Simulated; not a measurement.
# TaS2 (P6_3/mmc): one cell, many starting occupations (series 2), part 2 of 2

Task: map the metastable states of TaS2 (P6_3/mmc) by varying the start. Cell and atoms stay fixed.

DFT LDA+U (U_eff = 4 eV on Ta d, around-mean-field double counting), plane waves, PAW, no spin–orbit coupling unless a run says so.

## (5) Random orbitals: fully mixed, one electron fewer

input.yaml

```yaml
crystal:
  lattice:
    - [3.31400052, 0.0, 0.0]
    - [-1.65700026, 2.87000864, 0.0]
    - [0.0, 0.0, 12.09699905]
  atoms:
    - { symbol: Ta, position: [0.0, 0.0, 0.25], spin: 0.3 }
    - { symbol: Ta, position: [0.0, 0.0, 0.75], spin: 0.3 }
    - { symbol: S, position: [0.3333333333, 0.6666666667, 0.1212] }
    - { symbol: S, position: [0.6666666667, 0.3333333333, 0.6212] }
    - { symbol: S, position: [0.3333333333, 0.6666666667, 0.3788] }
    - { symbol: S, position: [0.6666666667, 0.3333333333, 0.8788] }
basis:
  ecutwfc: 420
  ecutrho_ratio: 4
kpoints:
  mp_grid: { grid: [7, 7, 2] }
hamiltonian:
  xc: lda
  hubbard:
    sites:
      - { site: 0, l: d, u_eff: 4.0, starting_ns: [{ spin: up, occupation_matrix: s0up }, { spin: down, occupation_matrix: s0down }] }
      - { site: 1, l: d, u_eff: 4.0, starting_ns: [{ spin: up, occupation_matrix: s1up }, { spin: down, occupation_matrix: s1down }] }
    double_counting: amf
    occupation_matrices:
      s0up:
        matrix:
          - [0.02, 0.0, 0.0, 0.0, 0.0]
          - [0.0, 0.02, 0.0, 0.0, 0.0]
          - [0.0, 0.0, 0.02, 0.0, 0.0]
          - [0.0, 0.0, 0.0, 0.02, 0.0]
          - [0.0, 0.0, 0.0, 0.0, 0.02]
      s0down:
        matrix:
          - [0.02, 0.0, 0.0, 0.0, 0.0]
          - [0.0, 0.02, 0.0, 0.0, 0.0]
          - [0.0, 0.0, 0.02, 0.0, 0.0]
          - [0.0, 0.0, 0.0, 0.02, 0.0]
          - [0.0, 0.0, 0.0, 0.0, 0.02]
      s1up:
        matrix:
          - [0.02, 0.0, 0.0, 0.0, 0.0]
          - [0.0, 0.02, 0.0, 0.0, 0.0]
          - [0.0, 0.0, 0.02, 0.0, 0.0]
          - [0.0, 0.0, 0.0, 0.02, 0.0]
          - [0.0, 0.0, 0.0, 0.0, 0.02]
      s1down:
        matrix:
          - [0.02, 0.0, 0.0, 0.0, 0.0]
          - [0.0, 0.02, 0.0, 0.0, 0.0]
          - [0.0, 0.0, 0.02, 0.0, 0.0]
          - [0.0, 0.0, 0.0, 0.02, 0.0]
          - [0.0, 0.0, 0.0, 0.0, 0.02]
    ns_hold: until_converged
scf:
  occupations: { method: gaussian, width: 0.05 }
  lower_state_search: "off"
  max_iter: 150
output:
  forces: true
  stress: true
  eigenvalues: true
  populations: true
  hubbard: { sites: [{ site: 0, l: d }, { site: 1, l: d }] }
magnetization:
  spin_polarized: true
```

At this filling each channel is wholly full or empty, so no choice of orbitals remains. The typed matrices are held until the SCF converges, then released.

Run with:

```sh
> dft run input.yaml --threads 4 --pin off --max-ram 6144MiB --backend cpu --events-out ev --progress --plain --runs-dir out
```

What it wrote, cut to the lines that bear on the results:

```text
Warning: RAYON_NUM_THREADS=4 ignored (pool sized by the plan → 4); use --threads N
Ta: projections on atomic orbitals take those of the free atom [Kr 4d10 4f14] 5s2 5p6 5d3 6s2, of charge +0.00 (hamiltonian.pseudopotentials.projection_atoms); the dataset's partial waves leave at most 6.0e-5 of an orbital's norm unspanned inside its sphere
S: projections on atomic orbitals take those of the free atom [Ne] 3s2 3p4, of charge +0.00 (hamiltonian.pseudopotentials.projection_atoms); the dataset's partial waves leave at most 1.6e-7 of an orbital's norm unspanned inside its sphere
[...]
Pseudopotentials: kind: paw
Pseudopotential: Ta, paw, valence charge 13, recommended cutoff 420 eV (normal), Ta.paw
Pseudopotential: S, paw, valence charge 6, recommended cutoff 420 eV (normal), S.paw
Functional definition: SPW92
[...]
Crystal: 6 atoms, lattice volume = 115.057 Å³
Basis set: ecut = 420 eV, 2261 PW (Γ)
Bands: 32, of which v1, the nominal top of the filled ones, is band 25 counted from 1 (24 counted from 0)
Symmetry: 24 space group operations
[...]
WARN: the starting moments were not kept: the SCF closed with an absolute magnetisation of 6.3e-5 μB, where they sum to 0.6 μB in size (2 sites). That is at most 0.1 of that sum. Measured as dr2_m measures the in/out step, that magnetisation stands 2.6e-10 eV from none, at or under the [...]
  Ta0 d_5D up     Tr n = 1.9538  λ = 0.365 0.390 0.390 0.405 0.405  [z2 1.00 A1'(1.00) | 2× x2-y2 0.50 E'(1.00) | 2× xz 0.50 E''(1.00)]
  Ta0 d_5D dn     Tr n = 1.9538  λ = 0.365 0.390 0.390 0.405 0.405  [z2 1.00 A1'(1.00) | 2× x2-y2 0.50 E'(1.00) | 2× xz 0.50 E''(1.00)]
  specified occupation → Ta0 d_5D up: matrix, ‖Δ‖_F = 0.8297, Tr Δ = -1.8538, displaced = 0.9269, d_λ = 0.8297; orbital distance = 0.0000
  specified occupation → Ta0 d_5D dn: matrix, ‖Δ‖_F = 0.8297, Tr Δ = -1.8538, displaced = 0.9269, d_λ = 0.8297; orbital distance = 0.0000
  Ta1 d_5D: site group D3h (-6m2)
  Ta1 d_5D up     Tr n = 1.9538  λ = 0.365 0.390 0.390 0.405 0.405  [z2 1.00 A1'(1.00) | 2× x2-y2 0.50 E'(1.00) | 2× xz 0.50 E''(1.00)]
  Ta1 d_5D dn     Tr n = 1.9538  λ = 0.365 0.390 0.390 0.405 0.405  [z2 1.00 A1'(1.00) | 2× x2-y2 0.50 E'(1.00) | 2× xz 0.50 E''(1.00)]
  specified occupation → Ta1 d_5D up: matrix, ‖Δ‖_F = 0.8297, Tr Δ = -1.8538, displaced = 0.9269, d_λ = 0.8297; orbital distance = 0.0000
  specified occupation → Ta1 d_5D dn: matrix, ‖Δ‖_F = 0.8297, Tr Δ = -1.8538, displaced = 0.9269, d_λ = 0.8297; orbital distance = 0.0000
  Tr n, λ and their labels are of the run-group-symmetrised matrices; stabiliser: 48 of 48 elements of G0×{1,Θ} (closed), max defect 2.4e-5 at τ = 1.4e-3
```

Run time: 3 s. Hardware: 4 threads of Intel Xeon Platinum 8488C (Sapphire Rapids), shared host; peak memory 0.57 GiB.

Result: no gap, pressure -4.3 GPa, no moment over 0.05 μB in any sphere, largest force component 0.33 eV/Å, 24 symmetry operations imposed.

How the shells are filled (orbitals counted by the eigenvalues of the occupation matrices):

| shell | channel | electrons | over 0.8 | 0.2 to 0.8 | under 0.2 |
| --- | --- | --- | --- | --- | --- |
| Ta 5d (atom 1) | up | 1.95 | 0 | 5 | 0 |
| Ta 5d (atom 1) | down | 1.95 | 0 | 5 | 0 |

## (6) Random orbitals: drawn by pairs, second filling

Changes to input.yaml since step 5:

```diff
@@ -6,4 +6,4 @@
   atoms:
-    - { symbol: Ta, position: [0.0, 0.0, 0.25], spin: 0.3 }
-    - { symbol: Ta, position: [0.0, 0.0, 0.75], spin: 0.3 }
+    - { symbol: Ta, position: [0.0, 0.0, 0.25], spin: 1.0 }
+    - { symbol: Ta, position: [0.0, 0.0, 0.75], spin: 1.0 }
     - { symbol: S, position: [0.3333333333, 0.6666666667, 0.1212] }
@@ -28,6 +28,6 @@
           - [0.02, 0.0, 0.0, 0.0, 0.0]
-          - [0.0, 0.02, 0.0, 0.0, 0.0]
+          - [0.0, 0.25587, 0.0, 0.0, 0.41042]
           - [0.0, 0.0, 0.02, 0.0, 0.0]
           - [0.0, 0.0, 0.0, 0.02, 0.0]
-          - [0.0, 0.0, 0.0, 0.0, 0.02]
+          - [0.0, 0.41042, 0.0, 0.0, 0.73413]
       s0down:
@@ -42,6 +42,6 @@
           - [0.02, 0.0, 0.0, 0.0, 0.0]
-          - [0.0, 0.02, 0.0, 0.0, 0.0]
+          - [0.0, 0.25587, 0.0, 0.0, 0.41042]
           - [0.0, 0.0, 0.02, 0.0, 0.0]
           - [0.0, 0.0, 0.0, 0.02, 0.0]
-          - [0.0, 0.0, 0.0, 0.0, 0.02]
+          - [0.0, 0.41042, 0.0, 0.0, 0.73413]
       s1down:
@@ -53,3 +53,3 @@
           - [0.0, 0.0, 0.0, 0.0, 0.02]
-    ns_hold: until_converged
+    ns_hold: { iters: 5 }
 scf:
```

The typed matrices are held for 5 cycles.

Run with:

```sh
> dft run input.yaml --threads 4 --pin off --max-ram 6144MiB --backend cpu --events-out ev --progress --plain --runs-dir out
```

What it wrote, cut to the lines that bear on the results:

```text
Warning: crystal.symmetry: narrowed to the stabiliser of the occupation matrices — unitary ops 24 → 4; lowered by the specified shells (site 0, l: d), (site 1, l: d); largest admitted image defect 6.7e-16, smallest excluded 5.4e-1 — at a splitting's scale: the group the occupation [...]
Warning: RAYON_NUM_THREADS=4 ignored (pool sized by the plan → 4); use --threads N
Ta: projections on atomic orbitals take those of the free atom [Kr 4d10 4f14] 5s2 5p6 5d3 6s2, of charge +0.00 (hamiltonian.pseudopotentials.projection_atoms); the dataset's partial waves leave at most 6.0e-5 of an orbital's norm unspanned inside its sphere
S: projections on atomic orbitals take those of the free atom [Ne] 3s2 3p4, of charge +0.00 (hamiltonian.pseudopotentials.projection_atoms); the dataset's partial waves leave at most 1.6e-7 of an orbital's norm unspanned inside its sphere
[...]
[... 4 set-up lines as earlier in the session ...]
[...]
Crystal: 6 atoms, lattice volume = 115.057 Å³
Basis set: ecut = 420 eV, 2261 PW (Γ)
Bands: 32, of which v1, the nominal top of the filled ones, is band 25 counted from 1 (24 counted from 0)
[...]
WARN: the starting moments were not kept: the SCF closed with an absolute magnetisation of 7.7e-6 μB, where they sum to 2 μB in size (2 sites). That is at most 0.1 of that sum. Measured as dr2_m measures the in/out step, that magnetisation stands 5.3e-12 eV from none, at or under the [...]
WARN: hamiltonian.hubbard: on 2 of 4 specified blocks the occupation matrix of this SCF's result fails the test of the specified filling. At site 0 ↑ (sites count from 0 in the list of atoms of the cell that this SCF solves) the least filled combination of the orbitals specified full has [...]
     2      S      6.1583     0.0000
     3      S      6.1583    -0.0000
     4      S      6.1583    -0.0000
     5      S      6.1583     0.0000
  spilling = 0.008153 (of n_electrons = 50.000000)
--- Occupation matrices: 2 shells (run DFT+U table (all-electron-ortho-atomic); ε = 6.25e-4) ---
  Ta0 d_5D: site group D3h (-6m2)
  Ta0 d_5D up     Tr n = 1.9538  λ = 0.365 0.390 0.390 0.405 0.405  [z2 1.00 A1'(1.00) | 2× x2-y2 0.50 E'(1.00) | 2× xz 0.50 E''(1.00)]
  Ta0 d_5D dn     Tr n = 1.9538  λ = 0.365 0.390 0.390 0.405 0.405  [z2 1.00 A1'(1.00) | 2× x2-y2 0.50 E'(1.00) | 2× xz 0.50 E''(1.00)]
  specified occupation → Ta0 d_5D up: matrix, ‖Δ‖_F = 0.9387, Tr Δ = -0.9038, displaced = 1.0283, d_λ = 0.9273; orbital distance = 1.1188
  specified occupation → Ta0 d_5D dn: matrix, ‖Δ‖_F = 0.8297, Tr Δ = -1.8538, displaced = 0.9269, d_λ = 0.8297; orbital distance = 0.0000
  Ta1 d_5D: site group D3h (-6m2)
  Ta1 d_5D up     Tr n = 1.9538  λ = 0.365 0.390 0.390 0.405 0.405  [z2 1.00 A1'(1.00) | 2× x2-y2 0.50 E'(1.00) | 2× xz 0.50 E''(1.00)]
  Ta1 d_5D dn     Tr n = 1.9538  λ = 0.365 0.390 0.390 0.405 0.405  [z2 1.00 A1'(1.00) | 2× x2-y2 0.50 E'(1.00) | 2× xz 0.50 E''(1.00)]
  specified occupation → Ta1 d_5D up: matrix, ‖Δ‖_F = 0.9387, Tr Δ = -0.9038, displaced = 1.0283, d_λ = 0.9273; orbital distance = 1.1188
  specified occupation → Ta1 d_5D dn: matrix, ‖Δ‖_F = 0.8297, Tr Δ = -1.8538, displaced = 0.9269, d_λ = 0.8297; orbital distance = 0.0000
  Tr n, λ and their labels are of the run-group-symmetrised matrices; stabiliser: 48 of 48 elements of G0×{1,Θ} (closed), max defect 4.5e-6 at τ = 1.3e-4
```

Wall time 5.9 s (4 threads of Intel Xeon Platinum 8488C (Sapphire Rapids), shared host); peak memory 0.66 GiB.

It ends with no gap, pressure -4.3 GPa, no moment over 0.05 μB in any sphere, largest force component 0.33 eV/Å, 4 symmetry operations imposed. The program reports that the typed filling wasn't kept.

The shells' filling, with natural orbitals sorted by occupation:

| shell | channel | electrons | over 0.8 | 0.2 to 0.8 | under 0.2 |
| --- | --- | --- | --- | --- | --- |
| Ta 5d (atom 1) | up | 1.95 | 0 | 5 | 0 |
| Ta 5d (atom 1) | down | 1.95 | 0 | 5 | 0 |

## (7) Results

What follows sums up all 2 parts.

Energies count from the lowest free state and have the smearing extrapolated to zero.

| start | energy (meV/atom) | gap (eV) | pressure (GPa) | largest moment (μB) | SCF cycles | time |
| --- | --- | --- | --- | --- | --- | --- |
| random orbitals: fully mixed, one electron fewer | 0.0 | metal | -4.3 | 0.00 | 20 | 3 s |
| random orbitals: drawn by pairs, second filling | 0.0 | metal | -4.3 | 0.00 | 20 | 5.9 s |
| from atoms, default search (earlier series) | 0.0 | metal | -4.3 | 0.00 | 25 | 9.2 s |
| random orbitals: fully mixed, first filling | 0.0 | metal | -4.3 | 0.00 | 31 | 13 s |
| random orbitals: single harmonics, second filling | 0.9 | metal | -4.2 | 0.13 | 21 | 6 s |
| random orbitals: single harmonics, first filling | 0.9 | metal | -4.2 | 0.13 | 32 | 10 s |

The 6 free runs end within about 1 meV/atom of each other, though their total moments differ, so the states are not the same. The run with the program's default settings reaches the lowest one found. Around-mean-field double counting penalises high spin, so low-spin or metallic winners can come from that choice. The lowest state found need not be the ground state, and the geometry wasn't relaxed for any of them. Spin–orbit coupling is left out.
